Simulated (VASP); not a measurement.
# TiTe (P6_3/mmc) in VASP: a series of runs

The runs below take TiTe through single point, relaxation of cell and atoms, with PBE.

All numbers are computed with VASP 6.6.1; they aren't measurements. Logs are shortened: lines on timing, memory, paths and dates and some standing lists are left out, and cuts for length are marked.

## 1. The structure

It takes space group P6_3/mmc (No. 194, hexagonal). Conventional cell: a = 3.688 Å, b = 3.688 Å, c = 7.261 Å, α = 90.00°, β = 90.00°, γ = 120.00°. Ti (site symmetry -3m) is surrounded by 6 Te at 2.80 Å. Te (site symmetry -6m2) is surrounded by 6 Ti at 2.80 Å.

## 2. Single point, PBE

Input file INCAR:

```
SYSTEM = TiTe
PREC = Accurate
ENCUT = 520
EDIFF = 1E-6
ISMEAR = 0
SIGMA = 0.1
LREAL = .FALSE.
LASPH = .TRUE.
NELM = 100
ALGO = Normal
ISIF = 2
LWAVE = .FALSE.
LCHARG = .FALSE.
GGA = PE
NBANDS = 26
```

Input file KPOINTS:

```
Automatic mesh
0
G
  6 6 4
  0 0 0
```

Input file POSCAR:

```
TiTe
1.0
    3.6882082533      0.0000000000      0.0000000000
   -1.8441041267      3.1940820418      0.0000000000
    0.0000000000      0.0000000000      7.2607729239
Ti Te
2 2
Direct
    0.0000000000      0.0000000000      0.0000000000
    0.0000000000      0.0000000000      0.5000000000
    0.3333333333      0.6666666667      0.2500000000
    0.6666666667      0.3333333333      0.7500000000
```

Potentials or basis: VASP PAW PBE potentials, release 64 (Ti_sv, Te).

Command:

```sh
$ cat potpaw_PBE.64/Ti_sv/POTCAR potpaw_PBE.64/Te/POTCAR > POTCAR
$ mpirun -np 1 vasp_std > vasp.out
```

OUTCAR:

```text
SYSTEM = TiTe
   PREC = Accurate
   ENCUT = 520
   EDIFF = 1E-6
   ISMEAR = 0
   LREAL = .FALSE.
   LASPH = .TRUE.
   NELM = 100
   ISIF = 2
   GGA = PE

 ion  position               nearest neighbor table
   1  0.000  0.000  0.000-   3 2.80   4 2.80   4 2.80   3 2.80   4 2.80   3 2.80
   2  0.000  0.000  0.500-   3 2.80   4 2.80   4 2.80   3 2.80   4 2.80   3 2.80
   3  0.333  0.667  0.250-   1 2.80   2 2.80   1 2.80   2 2.80   1 2.80   2 2.80
   4  0.667  0.333  0.750-   1 2.80   2 2.80   1 2.80   2 2.80   1 2.80   2 2.80

  LATTYP: Found a hexagonal cell.
 ALAT       =     3.6882082533
 C/A-ratio  =     1.9686450507

  Lattice vectors:

 A1 = (   3.6882082533,   0.0000000000,   0.0000000000)
 A2 = (  -1.8441041267,   3.1940820418,   0.0000000000)
 A3 = (   0.0000000000,   0.0000000000,   7.2607729239)

Analysis of symmetry for initial positions (statically):
=====================================================================
 Subroutine PRICEL returns:
 Original cell was already a primitive cell.

 Routine SETGRP: Setting up the symmetry group for a
 hexagonal supercell.

 Subroutine GETGRP returns: Found 24 space group operations
 (whereof 12 operations were pure point group operations)
 out of a pool of 24 trial point group operations.

The static configuration has the point symmetry D_3d.
 The point group associated with its full space group is D_6h.

Analysis of symmetry for dynamics (positions and initial velocities):
=====================================================================
 Subroutine PRICEL returns:
 Original cell was already a primitive cell.

 Routine SETGRP: Setting up the symmetry group for a
 hexagonal supercell.

 Subroutine GETGRP returns: Found 24 space group operations
 (whereof 12 operations were pure point group operations)
 out of a pool of 24 trial point group operations.

The dynamic configuration has the point symmetry D_3d.
 The point group associated with its full space group is D_6h.

 Subroutine INISYM returns: Found 24 space group operations
 (whereof 12 operations are pure point group operations),
 and found     1 'primitive' translations

----------------------------------------------------------------------------------------

                                     Primitive cell

  volume of cell :      85.5351

[... 86 lines left out ...]
   ENCUT  =  520.0 eV  38.22 Ry    6.18 a.u.   6.86  6.86 13.50*2*pi/ulx,y,z
   NELM   =    100;   NELMIN=  2; NELMDL= -5     # of ELM steps
   EDIFF  = 0.1E-05   stopping-criterion for ELM
   LREAL  =      F    real-space projection
   EDIFFG = 0.1E-04   stopping-criterion for IOM
   NSW    =      0    number of steps for IOM
   IBRION =     -1    ionic relax: 0-MD 1-quasi-New 2-CG
   NFREE  =      0    steps in history (QN), initial steepest desc. (CG)
   ISIF   =      2    stress and relaxation
   ISYM   =      2    0-nonsym 1-usesym 2-fastsym
   POTIM  = 0.5000    time-step for ionic-motion
   TEBEG  =    0.0;   TEEND  =   0.0 temperature during run
   PSTRESS=    0.0 pullay stress
   NELECT =      36.0000    total number of electrons
   NUPDOWN=      -1.0000    fix difference up-down
   EMIN   =  10.00;   EMAX   =-10.00  energy-range for DOS
   EFERMI =   0.00;   METHOD = LEGACY
   ISMEAR =     0;   SIGMA  =   0.10  broadening in eV -4-tet -1-fermi 0-gaus
   EFERMI_NEDOS =   21; number of points for ismear=-14 and -15
   IALGO  =     38    algorithm
   IMIX   =      4    mixing-type and parameters
     AMIX     =   0.40;   BMIX     =  1.00
     AMIX_MAG =   1.60;   BMIX_MAG =  1.00
  volume/ion in A,a.u.               =      21.38       144.30
  Fermi-wavevector in a.u.,A,eV,Ry     =   1.226858  2.318425 20.479216  1.505180
  Thomas-Fermi vector in A             =   2.361843
   LORBIT       =      0    0 simple, 1 ext, 2 COOP (PROOUT), +10 PAW based schemes
   GGA     = PE    functional components
   LHFCALC =     F    Hartree Fock is set to
   AEXX    =    0.0000 exact exchange contribution
   IVDW    =     0    specifies the selected vdW correction
   LEPSILON=     F    determine dielectric tensor
   LRPA    =     F    only Hartree local field effects (RPA)
 non-spin polarized calculation
 Gauss-broadening in eV      SIGMA  =   0.10
  energy-cutoff  :      520.00
  volume of cell :       85.54
 maximum number of plane-waves:      2326
 NGX is ok and might be reduce to    28
   NGX = 13   NGY = 13   NGZ = 27

 number of electron      36.0000008 magnetization

 Free energy of the ion-electron system (eV)
  ---------------------------------------------------
  ext. energy  EPLUGINS =         0.00000000
  ---------------------------------------------------
  free energy    TOTEN  =       -24.39141040 eV

  energy without entropy =      -24.37559143  energy(sigma->0) =      -24.38350092

 E-fermi :   9.4888     XC(G=0): -10.8684

 val. band max:        9.4777944146   @ k =   0.0000   0.0000   0.0000
 cond. band min:       9.5114447868   @ k =   0.1667   0.0000   0.0000
 fundamental gap:      0.0336503722
 Fermi energy:         9.4887511348

 k-point     1 :       0.0000    0.0000    0.0000
  band No.  band energies     occupation
      1     -47.8619      2.00000
      2     -47.8591      2.00000
      3     -24.2002      2.00000
      4     -24.1473      2.00000
      5     -24.1317      2.00000
      6     -24.1317      2.00000
[... 598 lines left out ...]
     25      12.8348      0.00000
     26      12.8348      0.00000

------------------------ aborting loop because EDIFF is reached ----------------------------------------

  FORCE on cell =-STRESS in cart. coord.  units (eV):
  Direction    XX          YY          ZZ          XY          YZ          ZX
  --------------------------------------------------------------------------------------
  -------------------------------------------------------------------------------------
  Total       -0.0014013     -0.0014013      0.0659026      0.0000000     -0.0000000      0.0000000
  in kB       -0.0262476     -0.0262476      1.2344367      0.0000000     -0.0000000      0.0000000
  external PRESSURE =       0.3939805 kB  Pullay stress =       0.0000000 kB

 VOLUME and BASIS-vectors are now :
 -----------------------------------------------------------------------------
  energy-cutoff  :      520.00
  volume of cell :       85.54
      direct lattice vectors                 reciprocal lattice vectors
     3.688208253  0.000000000  0.000000000     0.271134364  0.156539498  0.000000000
    -1.844104127  3.194082042  0.000000000     0.000000000  0.313078996  0.000000000
     0.000000000  0.000000000  7.260772924     0.000000000  0.000000000  0.137726384

 POSITION                                       TOTAL-FORCE (eV/Angst)
 -----------------------------------------------------------------------------------
      0.00000      0.00000      0.00000         0.000000      0.000000      0.000000
      0.00000      0.00000      3.63039         0.000000      0.000000      0.000000
     -0.00000      2.12939      1.81519         0.000000      0.000000     -0.000000
      1.84410      1.06469      5.44558        -0.000000     -0.000000     -0.000000
 -----------------------------------------------------------------------------------
    total drift:                               -0.000000      0.000000      0.000000

  FREE ENERGIE OF THE ION-ELECTRON SYSTEM (eV)
  ---------------------------------------------------
  free  energy   TOTEN  =       -24.3914104043 eV

  energy  without entropy=      -24.3755914312  energy(sigma->0) =      -24.38350092
```

OSZICAR:

```text
N       E                     dE             d eps       ncg     rms          rms(c)
DAV:   1     0.373704396449E+03    0.37370E+03   -0.16813E+04  1092   0.143E+03
DAV:   2     0.144895195672E+02   -0.35921E+03   -0.35045E+03  1102   0.415E+02
DAV:   3    -0.239426853169E+02   -0.38432E+02   -0.37694E+02  1782   0.122E+02
DAV:   4    -0.268660224037E+02   -0.29233E+01   -0.29048E+01  1658   0.281E+01
DAV:   5    -0.269951980708E+02   -0.12918E+00   -0.12911E+00  1596   0.477E+00    0.136E+01
DAV:   6    -0.246840412832E+02    0.23112E+01   -0.19660E+01  1394   0.331E+01    0.570E+00
DAV:   7    -0.244228373255E+02    0.26120E+00   -0.26602E+00  1308   0.135E+01    0.358E+00
DAV:   8    -0.243920224858E+02    0.30815E-01   -0.22963E-01  1332   0.346E+00    0.552E-01
DAV:   9    -0.243908643447E+02    0.11581E-02   -0.19409E-02  1548   0.116E+00    0.349E-01
DAV:  10    -0.243915103047E+02   -0.64596E-03   -0.28943E-03  1462   0.467E-01    0.165E-01
DAV:  11    -0.243914304548E+02    0.79850E-04   -0.10782E-03  1418   0.267E-01    0.532E-02
DAV:  12    -0.243914127172E+02    0.17738E-04   -0.73978E-05  1404   0.665E-02    0.175E-02
DAV:  13    -0.243914097685E+02    0.29488E-05   -0.47787E-06  1234   0.136E-02    0.248E-03
DAV:  14    -0.243914104043E+02   -0.63582E-06   -0.10074E-06   726   0.789E-03
   1 F= -.24391410E+02 E0= -.24383501E+02  d E =-.158190E-01
```

stdout:

```text
POSCAR found type information on POSCAR TiTe
 POSCAR found :  2 types and       4 ions
 scaLAPACK will be used
 LDA part: xc-table for (Slater+PW92), standard interpolation
 POSCAR, INCAR and KPOINTS ok, starting setup
 FFT: planning ... GRIDC
 FFT: planning ... GRID_SOFT
 FFT: planning ... GRID
 WAVECAR not read
 entering main loop
```

It took 43 s on 1 thread of AMD EPYC 7R13 (Zen 3), shared host; peak memory 0.18 GiB.

Results:

| Property | Result |
| --- | --- |
| Free energy | -24.3914 eV |
| Pressure | 0.0 GPa |
| Band gap on the k mesh | none (metal or under the smearing width) |

Levels at points of the mesh, in eV from the Fermi level:
```
           k point  band 15  band 16  band 17  band 18  band 19  band 20  band 21  band 22
(0.00, 0.00, 0.00)    -1.60    -0.14    -0.14    -0.03    -0.03    -0.01    -0.01     0.75
(0.50, 0.00, 0.00)    -3.12    -2.05    -1.49    -0.73     0.44     1.19     1.31     1.44
(0.00, 0.00, 0.50)    -1.86    -1.86     0.10     0.10     0.26     0.26     0.26     0.26
(0.50, 0.00, 0.50)    -2.70    -2.70    -0.99    -0.99     1.25     1.25     1.33     1.33
```

Spin-orbit coupling is left out, which matters for the levels of Te.

## 3. Relaxation of cell and atoms, PBE

This run uses another cell than the first one, of 20.46 Å³/atom, 0.957 times its volume.

Input file INCAR:

```
PREC = Accurate
ENCUT = 600
EDIFF = 1E-6
ISMEAR = 0
SIGMA = 0.1
LREAL = False
LASPH = True
NELM = 100
ALGO = Fast
ISIF = 3
LWAVE = False
LCHARG = False
GGA = PE
IBRION = 2
NSW = 60
EDIFFG = -0.04
```

Input file KPOINTS:

```
regular mesh
0
Gamma
  6 6 4
```

Input file POSCAR:

```
TiTe
1.0
    3.8420000000      0.0000000000      0.0000000000
   -1.9210000000      3.3272700000      0.0000000000
    0.0000000000      0.0000000000      6.4030000000
Ti Te
2 2
Direct
    0.0000000000      0.0000000000      0.0000000000
    0.0000000000      0.0000000000      0.5000000000
    0.3333330000      0.6666670000      0.2500000000
    0.6666670000      0.3333330000      0.7500000000
```

Potentials or basis: VASP PAW PBE potentials, release 64 (Ti_sv, Te).

Command:

```sh
$ cat potpaw_PBE.64/Ti_sv/POTCAR potpaw_PBE.64/Te/POTCAR > POTCAR
$ mpirun -np 1 vasp_std > vasp.out
```

It took 35 min on 1 thread of AMD EPYC 7R13 (Zen 3), shared host; peak memory 0.23 GiB.

Results (log left out):

- Free energy: -24.3906 eV
- Relaxed volume: 21.39 Å³/atom
- Relaxed cell: a = 3.689 Å, b = 3.689 Å, c = 7.260 Å, α = 90.00°, β = 90.00°, γ = 120.00°
- Space group after relaxing (to 0.05 Å): P6_3/mmc (No. 194)
- Energy gained by relaxing: 85.3 meV/atom
- Ionic steps: 10
- Pressure after relaxing: -0.1 GPa
- Band gap on the k mesh: none (metal or under the smearing width)

Stress tensor (GPa, compression positive):
```
-0.14  0.00  0.00
 0.00 -0.14  0.00
 0.00  0.00  0.01
```

The path:
```tsv
step	energy change (eV)	largest force (eV/Å)	pressure (GPa)	volume (Å³)
1	0.0000	0.0000	7.90	81.85
2	-0.0905	0.0000	-4.80	94.36
3	-0.1778	0.0000	-0.55	88.78
4	-0.2147	0.0000	-0.57	88.47
5	-0.2936	0.0000	-0.75	87.64
6	-0.3245	0.0000	-0.64	85.49
7	-0.3381	0.0000	-0.81	86.52
8	-0.3391	0.0000	-0.79	86.37
9	-0.3325	0.0000	1.72	83.91
10	-0.3411	0.0000	-0.09	85.56
```

Final structure:
```
CELL_PARAMETERS angstrom
3.68898 0.00000 0.00000
-1.84449 3.19475 0.00000
0.00000 0.00000 7.26015
ATOMIC_POSITIONS crystal
Ti 0.00000 0.00000 0.00000
Ti 0.00000 0.00000 0.50000
Te 0.33333 0.66667 0.25000
Te 0.66667 0.33333 0.75000
```

Levels at points of the mesh, in eV from the Fermi level:
| k point | band 15 | band 16 | band 17 | band 18 | band 19 | band 20 | band 21 | band 22 |
| --- | --- | --- | --- | --- | --- | --- | --- | --- |
| (0.00, 0.00, 0.00) | -1.59 | -0.14 | -0.14 | -0.03 | -0.03 | -0.01 | -0.01 | 0.75 |
| (0.50, 0.00, 0.00) | -3.12 | -2.05 | -1.49 | -0.73 | 0.44 | 1.19 | 1.31 | 1.48 |
| (0.00, 0.00, 0.50) | -1.86 | -1.86 | 0.10 | 0.10 | 0.26 | 0.26 | 0.26 | 0.26 |
| (0.50, 0.00, 0.50) | -2.70 | -2.70 | -0.99 | -0.99 | 1.24 | 1.24 | 1.34 | 1.34 |

Spin-orbit coupling is left out, which matters for the levels of Te. Zero-point motion and thermal expansion aren't in these numbers.

## 4. Single point, PBE

This run uses another cell than the first one, of 20.46 Å³/atom, 0.957 times its volume.

Input file INCAR:

```
ALGO = Normal
EDIFF = 1E-6
ENCUT = 520
GGA = PE
ISIF = 2
ISMEAR = 0
LASPH = T
LCHARG = F
LREAL = F
LWAVE = F
NBANDS = 26
NELM = 100
PREC = Accurate
SIGMA = 0.1
```

Input file KPOINTS:

```
k-points
0
Gamma
  6 6 4
```

POSCAR is that of step 3.

Command:

```sh
$ cat potpaw_PBE.64/Ti_sv/POTCAR potpaw_PBE.64/Te/POTCAR > POTCAR
$ mpirun -np 1 vasp_std > vasp.out
```

It took 45 s on 1 thread of AMD EPYC 7R13 (Zen 3), shared host; peak memory 0.18 GiB.

The run converged. Its results:

* Free energy: -24.0492 eV
* Pressure: 7.9 GPa
* Band gap on the k mesh: none (metal or under the smearing width)

Stress tensor (GPa, compression positive):
```
 5.99  0.00  0.00
 0.00  5.99  0.00
 0.00  0.00 11.75
```

Levels at points of the mesh, in eV from the Fermi level:
| k point | band 16 | band 17 | band 18 | band 19 | band 20 | band 21 |
| --- | --- | --- | --- | --- | --- | --- |
| (0.00, 0.00, 0.00) | -0.86 | -0.86 | -0.57 | -0.57 | -0.42 | -0.42 |
| (0.50, 0.00, 0.00) | -3.03 | -1.91 | -0.08 | 0.56 | 0.70 | 0.82 |
| (0.00, 0.00, 0.50) | -2.89 | -0.04 | -0.04 | -0.04 | -0.04 | 0.30 |
| (0.50, 0.00, 0.50) | -3.46 | -0.92 | -0.92 | 0.84 | 0.84 | 1.07 |

Spin-orbit coupling is left out, which matters for the levels of Te.

## 5. Overview

```csv
task,cell,cutoff (eV),gap on the mesh (eV),pressure (GPa)
single point,"P6_3/mmc, 21.38 Å³/atom",520,none,0.0
relaxation of cell and atoms,relaxed,600,none,-0.1
single point,"P6_3/mmc, 20.46 Å³/atom",520,none,7.9
```

Alike in all rows: level PBE; potentials or basis VASP PAW PBE potentials, release 64 (Ti_sv, Te); no spin polarisation; k mesh 6 × 6 × 4; smearing gaussian 0.1 eV.

Total energies depend on the potentials used, so only differences within one code and one set of settings carry meaning.
